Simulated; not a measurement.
## InP3 (R-3m), random displacements

Level of theory: DFT PBEsol, scalar-relativistic, plane waves, PAW. Settings: plane waves to 420 eV, k-mesh 6×6×6 (Γ-centred), Gaussian smearing 0.15 eV. No spin polarisation. Energies are free energies at this smearing, counted from the undisturbed cell; pressure is positive in compression.

Reference structure (relaxed at this level; it needn't be the usual structure):

```xyz
8
Lattice="3.7150 2.1448 3.2794 -3.7150 2.1448 3.2794 0.0000 -4.2897 3.2794" Properties=species:S:1:pos:R:3 pbc="T T T"
In    0.0000    0.0000    2.6886
In    0.0000    0.0000    7.1496
P     2.0563   -1.1872    6.0033
P     0.0000    2.3744    6.0033
P    -2.0563   -1.1872    6.0033
P    -2.0563    1.1872    3.8349
P     2.0563    1.1872    3.8349
P     0.0000   -2.3744    3.8349
```

After a displacement of all atoms with no net shift and a strain of the cell, the run gives ΔE = 108.3 meV/atom; stress (xx, yy, zz, yz, xz, xy; compression positive) (-2.40, -0.53, -3.30, -0.01, 0.49, 1.64) GPa.

| atom | Fx (eV/Å) | Fy | Fz |
| --- | --- | --- | --- |
| In1 | -1.296 | -0.563 | -0.578 |
| In2 | -1.129 | 0.620 | 1.087 |
| P3 | 2.649 | -1.019 | -0.051 |
| P4 | -0.329 | 1.337 | 0.736 |
| P5 | -1.232 | 0.245 | 0.755 |
| P6 | 0.020 | -0.749 | -0.459 |
| P7 | 1.284 | 0.424 | -0.264 |
| P8 | 0.033 | -0.295 | -1.226 |

(1) Which displacements (Å, in the unstrained cell) and strain were applied?

Answers

(1)
| atom | ux | uy | uz |
| --- | --- | --- | --- |
| In1 | 0.13 | 0.02 | 0.15 |
| In2 | 0.10 | -0.02 | -0.10 |
| P3 | -0.22 | -0.01 | -0.03 |
| P4 | 0.01 | -0.08 | -0.06 |
| P5 | 0.07 | 0.01 | -0.09 |
| P6 | -0.01 | 0.10 | 0.00 |
| P7 | -0.04 | 0.01 | 0.06 |
| P8 | -0.04 | -0.01 | 0.07 |
Strain (Voigt, engineering shear): (0.0070, -0.0030, 0.0083, -0.0105, -0.0030, -0.0314).

Cost: 1 run of about 0.94 core-minutes, on Arm Neoverse V2 (shared hosts).